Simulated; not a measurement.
Runs of the program on HgS. Symmetry: F-43m, No. 216, cubic system. The conventional cell has a = 5.852 Å, b = 5.852 Å, c = 5.852 Å, α = 90.00°, β = 90.00°, γ = 90.00°. Hg (site symmetry -43m) is surrounded by 4 S at 2.53 Å. S (site symmetry -43m) is surrounded by 4 Hg at 2.53 Å. Measurements of this composition are mostly on another form, of space group No. 152.

| task | level | spin | cell | k mesh | smearing | points for each segment of the path | gap on the mesh (eV) | pressure (GPa) |
| --- | --- | --- | --- | --- | --- | --- | --- | --- |
| relaxation of cell and atoms | PBE | off | relaxed | 8 × 8 × 8 | fermi-dirac 0.05 eV | - | - | 0.0 |
| band structure | PBE | SOC, no magnetisation | as given | 6 × 6 × 6 | fermi-dirac 0.05 eV | 14 | 0.11 | 3.6 |
| single point | PBE | off | as given | 8 × 8 × 8 | gaussian 0.011 eV | - | none | 4.3 |
| band structure | PBE | off | as given | 8 × 8 × 8 | fermi-dirac 0.05 eV | 14 | none | 4.3 |
| band structure | LDA | off | as given | 8 × 8 × 8 | fermi-dirac 0.05 eV | 14 | none | (a) |

Alike in all rows: potentials or basis built-in PAW; cutoff (eV) 420.

Question: Fill in the values left out.

Answer: (a) -1.3.

Caveats: spin-orbit coupling is left out, which moves the levels of the heavy elements (some runs); the plane-wave basis is chosen anew once the cell has moved, so the energies of steps on either side of that aren't comparable (some runs); the k mesh misses the band edges, so the gap on the mesh is wider than the one along the path (some runs); the PAW data sets come from PBE, with cores solved anew for the run's functional, which leaves a small shift of forces and pressure (some runs).

A k mesh can miss the band edges, and rows without SOC leave out spin-orbit coupling on Hg.

A gap of «none» marks a metal or a gap under the smearing width.

Wall time of the runs with 2 atoms in the input: PBE single point, 1.6 s; PBE band structure, 3.9 s; PBE cell relaxation, 4.1 s; LDA band structure, 5.3 s; PBE band structure with spin-orbit coupling, 14 s. They ran on 2 threads of Arm Neoverse V1. Launch command: `dft run input.yaml --threads 2 --pin off --max-ram 5632MiB --backend cpu --events-out ev --progress --plain --runs-dir out`. Each time covers all that its run computed. The hosts were shared with other jobs. The program was a development build.
